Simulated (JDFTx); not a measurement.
**ZnAg under changes of volume**

One of the cells (15.717 Å³/atom); the others are scaled copies at fixed shape and fractional positions:

```
Ag Zn
1.0
     3.15600    0.00000    0.00000
     0.00000    3.15600    0.00000
     0.00000    0.00000    3.15600
Ag Zn
1 1
Cartesian
  0.0000 0.0000 0.0000
  1.5780 1.5780 1.5780
```

- Program: JDFTx 1.7.0 (patched build)
- Functional: PBEsol
- Potentials or basis: PseudoDojo-SR-PBEsol-0.4.1-standard with smoothed tails
- Cutoff: 1143 eV
- Density cutoff: 9143 eV
- k mesh: 8 × 8 × 8
- Occupations: fermi-dirac, width 0.05 eV
- Spin: no spin polarisation

```tsv
volume (Å³/atom)	energy over the lowest point (meV/atom)	pressure (GPa)
14.774	3.95	3.2
15.089	0.00	0.6
15.403	?	?
15.717	6.10	-3.7
16.032	15.03	-5.5
16.346	27.22	-7.1
16.660	42.29	-8.4
```

Problem. What does the run at 15.403 Å³/atom give?

Solution. Energy over the lowest point 0.91 meV/atom; pressure -1.7 GPa.

Worked out: A Birch-Murnaghan fit of order 3 (a polynomial in V^(-2/3)) to the other rows has its minimum at 15.18 Å³/atom with B0 = V·E''(V) = 115 GPa and B' = 5.3. It gives 0.92 meV/atom at 15.403 Å³/atom, against the run's 0.91, and -dE/dV = -1.6 GPa, against -1.7.

Energies are extrapolated to zero smearing.

Time and hardware: 7 timed runs behind this (PBEsol equation of state; inputs of 2 atoms) needed 41 to 44 s of wall time each (median 42 s), on one thread of Intel Xeon 6975P-C (Granite Rapids). Launch command: `jdftx -c 1 -i ZnAg.in -o ZnAg.out`. The hosts were shared, so the times are rough.
